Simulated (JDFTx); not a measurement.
The system is MgSe.

```
Se Mg
1.0
     0.00000    2.72550    2.72550
     2.72550    0.00000    2.72550
     2.72550    2.72550    0.00000
Se Mg
1 1
Direct
  0.50000 0.50000 0.50000
  0.00000 0.00000 0.00000
```

A run of JDFTx 1.7.0 (patched build) on this cell left the log below. Logs are shortened: lines on timing, memory, paths and dates and some standing lists are left out, and cuts for length are marked.

```text
*************** JDFTx 1.7.0 (patched build) ***************

[... 9 lines left out ...]
---------- Initializing the Grid ----------
R =
[            0      5.15045      5.15045  ]
[      5.15045            0      5.15045  ]
[      5.15045      5.15045            0  ]
unit cell volume = 273.253
G =
[  -0.609965   0.609965   0.609965  ]
[   0.609965  -0.609965   0.609965  ]
[   0.609965   0.609965  -0.609965  ]
Minimum fftbox size, Smin = [  64  64  64  ]
Chosen fftbox size, S = [  64  64  64  ]

---------- Initializing tighter grid for wavefunction operations ----------
R =
[            0      5.15045      5.15045  ]
[      5.15045            0      5.15045  ]
[      5.15045      5.15045            0  ]
unit cell volume = 273.253
G =
[  -0.609965   0.609965   0.609965  ]
[   0.609965  -0.609965   0.609965  ]
[   0.609965   0.609965  -0.609965  ]
Minimum fftbox size, Smin = [  44  44  44  ]
Chosen fftbox size, S = [  48  48  48  ]

---------- Exchange Correlation functional ----------
Initalized PBEsol GGA exchange.
Initalized PBEsol GGA correlation.

---------- Setting up pseudopotentials ----------
Width of ionic core gaussian charges (only for fluid interactions / plotting) set to 0

Reading pseudopotential file 'pseudo/Se.upf':
  'Se' pseudopotential, 'PBESOL' functional
  Generated using ONCVPSP code by D. R. Hamann
  16 valence electrons, 3 orbitals, 6 projectors, 1001 radial grid points, with lMax = 2
    3D    l: 2   occupation: 10.0   eigenvalue: -1.952113
    4S    l: 0   occupation:  2.0   eigenvalue: -0.635470
    4P    l: 1   occupation:  4.0   eigenvalue: -0.239251
  Core radius for overlap checks: 1.83 bohrs.

Reading pseudopotential file 'pseudo/Mg.upf':
  'Mg' pseudopotential, 'PBESOL' functional
  Generated using ONCVPSP code by D. R. Hamann
  10 valence electrons, 3 orbitals, 4 projectors, 1001 radial grid points, with lMax = 1
[... 37 lines left out ...]
	FillingsUpdate:  mu: +0.350646683  nElectrons: 26.000000
LCAOMinimize: Iter:   4  F: -170.7363593475833170  |grad|_K:  3.293e-09  alpha:  9.382e-01  linmin:  1.296e-03  cgtest: -1.670e-02
LCAOMinimize: Converged (|Delta F|<1.000000e-06 for 2 iters).

-------- Electronic minimization -----------
Will mix electronic density at each iteration.
	FillingsUpdate:  mu: +0.350646683  nElectrons: 26.000000
	FillingsUpdate:  mu: +0.337357412  nElectrons: 26.000000
SCF: Cycle:  0   F: -170.786268854084796   dF: -4.991e-02   |Residual|: 8.094e-02   |deigs|: 1.738e-01
	FillingsUpdate:  mu: +0.329838552  nElectrons: 26.000000
SCF: Cycle:  1   F: -170.796165472850731   dF: -9.897e-03   |Residual|: 2.791e-02   |deigs|: 2.789e-02
	FillingsUpdate:  mu: +0.326322066  nElectrons: 26.000000
SCF: Cycle:  2   F: -170.797518783367082   dF: -1.353e-03   |Residual|: 6.322e-03   |deigs|: 1.410e-02
	FillingsUpdate:  mu: +0.326758323  nElectrons: 26.000000
SCF: Cycle:  3   F: -170.797522893649614   dF: -4.110e-06   |Residual|: 1.338e-03   |deigs|: 2.079e-03
	FillingsUpdate:  mu: +0.326685009  nElectrons: 26.000000
SCF: Cycle:  4   F: -170.797524757478527   dF: -1.864e-06   |Residual|: 7.194e-04   |deigs|: 4.399e-04
	FillingsUpdate:  mu: +0.326732290  nElectrons: 26.000000
SCF: Cycle:  5   F: -170.797524905968800   dF: -1.485e-07   |Residual|: 2.048e-04   |deigs|: 1.874e-04
	FillingsUpdate:  mu: +0.326714301  nElectrons: 26.000000
SCF: Cycle:  6   F: -170.797524945367172   dF: -3.940e-08   |Residual|: 1.309e-04   |deigs|: 7.147e-05
	FillingsUpdate:  mu: +0.326718393  nElectrons: 26.000000
SCF: Cycle:  7   F: -170.797524951577088   dF: -6.210e-09   |Residual|: 2.494e-05   |deigs|: 6.125e-05
	FillingsUpdate:  mu: +0.326716150  nElectrons: 26.000000
SCF: Cycle:  8   F: -170.797524952930900   dF: -1.354e-09   |Residual|: 5.957e-06   |deigs|: 4.010e-05
	FillingsUpdate:  mu: +0.326716237  nElectrons: 26.000000
SCF: Cycle:  9   F: -170.797524953210228   dF: -2.793e-10   |Residual|: 3.957e-06   |deigs|: 3.581e-05
	FillingsUpdate:  mu: +0.326715996  nElectrons: 26.000000
SCF: Cycle: 10   F: -170.797524953328548   dF: -1.183e-10   |Residual|: 6.029e-07   |deigs|: 5.618e-05
SCF: Converged (|Delta E|<1.000000e-09 for 2 iters).

Setting wave functions to eigenvectors of Hamiltonian
Converging empty states (this may take a while): |deigs|: 1.390e-04

# Stress tensor in Cartesian coordinates [Eh/a0^3]:
[  2.50267e-07            0            0  ]
[            0  2.50267e-07            0  ]
[            0            0  2.50267e-07  ]

# Ionic positions in lattice coordinates:
ion Se   0.500000000000000   0.500000000000000   0.500000000000000 1
ion Mg   0.000000000000000   0.000000000000000   0.000000000000000 1

# Forces in Cartesian coordinates:
force Se   0.000000000000000  -0.000000000000000   0.000000000000000 1
force Mg   0.000000000000000  -0.000000000000000   0.000000000000000 1

# Energy components:
   Eewald =      -96.1530535285716752
       EH =       54.1863508877646183
     Eloc =     -148.3715838427451672
      Enl =      -70.5825614091805278
      Exc =      -31.8245181302180775
 Exc_core =        9.7100873109196737
       KE =      112.2377537587289282
-------------------------------------
     Etot =     -170.7975249533022009
       TS =        0.0000000000263551
-------------------------------------
        F =     -170.7975249533285478

IonicMinimize: Iter:   0  F: -170.797524953328548  |grad|_K:  8.151e-41
IonicMinimize: Converged (|grad|_K<1.000000e-04).

#--- Lowdin population analysis ---
# oxidation-state Se -1.239
# oxidation-state Mg +1.406

Dumping 'run.eigStats' ...
	eMin: -2.463433 at state 0 ( [ +0.000000 +0.000000 +0.000000 ] spin 0 )
	HOMO: +0.293292 at state 0 ( [ +0.000000 +0.000000 +0.000000 ] spin 0 )
	mu  : +0.326716
	LUMO: +0.358443 at state 20 ( [ +0.000000 +0.500000 +0.500000 ] spin 0 )
	eMax: +0.820898 at state 27 ( [ +0.125000 +0.500000 -0.375000 ] spin 0 )
	HOMO-LUMO gap: +0.065152
	Optical gap  : +0.091695 at state 0 ( [ +0.000000 +0.000000 +0.000000 ] spin 0 )
Done!
[note: mu as printed may lie anywhere between the filled and the empty levels]
```

Problem. What input gives this log?

Solution. Single point with PBEsol, no spin polarisation. The files as run (others can give the same):

MgSe.in
```
lattice \
    0.0000000000     5.1504485527     5.1504485527 \
    5.1504485527     0.0000000000     5.1504485527 \
    5.1504485527     5.1504485527     0.0000000000
coords-type Lattice
ion Se     0.5000000000     0.5000000000     0.5000000000 1
ion Mg     0.0000000000     0.0000000000     0.0000000000 1

ion-species pseudo/Se.upf
ion-species pseudo/Mg.upf
elec-cutoff 43 344
elec-ex-corr gga-PBEsol
kpoint-folding 8 8 8
elec-smearing Fermi 0.0018374661
elec-n-bands 19
electronic-SCF nIterations 100 energyDiffThreshold 1e-09
electronic-minimize nIterations 30 energyDiffThreshold 1e-7
converge-empty-states yes
forces-output-coords Cartesian

dump-name run.$VAR
dump End Ecomponents EigStats BandEigs Kpoints Forces Stress
```

Potentials or basis: PseudoDojo-SR-PBEsol-0.4.1-standard with smoothed tails.
Launch:
```console
$ jdftx -c 1 -i MgSe.in -o MgSe.out
```

Run time: a run of the PBEsol single point behind this (2 atoms in its input) needed 68 s of wall time on one thread of Intel Xeon Platinum 8488C (Sapphire Rapids). The host was shared with other jobs.
